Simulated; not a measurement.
Input and command of a calculation (plane waves; scalar-relativistic PAW potentials unless the input names others):

```yaml
crystal:
  lattice:
    - [3.1404811648, 0.0, 0.0]
    - [-1.5702405824, 2.7197364688, 0.0]
    - [0.0, 0.0, 5.6054535603]
  atoms:
    - { symbol: v, position: [0.0, 0.0, 0.0] }
    - { symbol: S, position: [0.6666666667, 0.3333333333, 0.738383259] }
    - { symbol: S, position: [0.3333333333, 0.6666666667, 0.261616741] }
basis:
  ecutwfc: 420
kpoints:
  mp_grid: { grid: [18, 18, 8] }
hamiltonian:
  xc: pbe
  dispersion: d3bj
scf:
  occupations: { method: gaussian, width: 0.1 }
  max_iter: 60
output:
  forces: true
  eigenvalues: true
  stress: true
```

```bash
dft run input.yaml --threads 1 --pin off --max-ram 2560MiB --backend cpu --events-out ev --progress --plain --runs-dir out
```

Question: Will this input run?

Answer: The program refuses it, because of an unknown element (crystal.atoms[0].symbol: "V" → "v"). With the sound run's settings it is accepted.

Abridged log:
```
Error: YAML parse error: error: line 7 column 17: `v` is not an element symbol (H … Og, case-exact)
 --> <input>:7:17
  |
5 |     - [0.0, 0.0, 5.6054535603]
6 |   atoms:
7 |     - { symbol: v, position: [0.0, 0.0, 0.0] }
  |                 ^ `v` is not an element symbol (H … Og, case-exact)
8 |     - { symbol: S, position: [0.6666666667, 0.3333333333, 0.738383259] }
9 |     - { symbol: S, position: [0.3333333333, 0.6666666667, 0.261616741] }
  |
```